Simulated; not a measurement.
Write the native input for the program that does the following.

```
Task                : single point
Functional          : LDA
Potentials or basis : all-electron LAPW, scalar-relativistic
Cutoff              : 150 eV (chosen from the basis error)
Basis error allowed : 0.001 eV/atom
k mesh              : 8 × 8 × 8
Occupations         : gaussian, width 0.1 eV
Spin                : no spin polarisation
```

Crystal: LiPb.

```xyz
2
Lattice="2.4935 1.4396 2.0627 -2.4935 1.4396 2.0627 0.0000 -2.8792 2.0627" Properties=species:S:1:pos:R:3 pbc="T T T"
Pb    0.0000    0.0000    0.0000
Li    0.0000    0.0000    3.0940
```

The input as run:

input.yaml

```yaml
crystal:
  lattice:
    - [2.4935, 1.4396228962, 2.0626666667]
    - [-2.4935, 1.4396228962, 2.0626666667]
    - [0.0, -2.8792457924, 2.0626666667]
  atoms:
    - { symbol: Pb, position: [0.0, 0.0, 0.0] }
    - { symbol: Li, position: [0.5, 0.5, 0.5] }
kpoints:
  mp_grid: { grid: [8, 8, 8] }
scf:
  occupations: { method: gaussian, width: 0.1 }
hamiltonian:
  xc: lda
  pseudopotentials: { kind: all_electron, lapw: { basis_error: 0.001 } }
output:
  forces: true
  stress: true
  eigenvalues: true
```

Potentials or basis: all-electron LAPW, scalar-relativistic.

Command:

```sh
$ dft run input.yaml --threads 1 --pin off --max-ram 3072MiB --backend cpu --events-out ev --progress --plain --runs-dir out
```

It gave:

```
Pressure               : -2.3 GPa
Band gap on the k mesh : none (metal or under the smearing width)
```

Run time: 9.5 s on 1 thread of Arm Neoverse V2, on a shared host, peak memory 0.31 GiB.
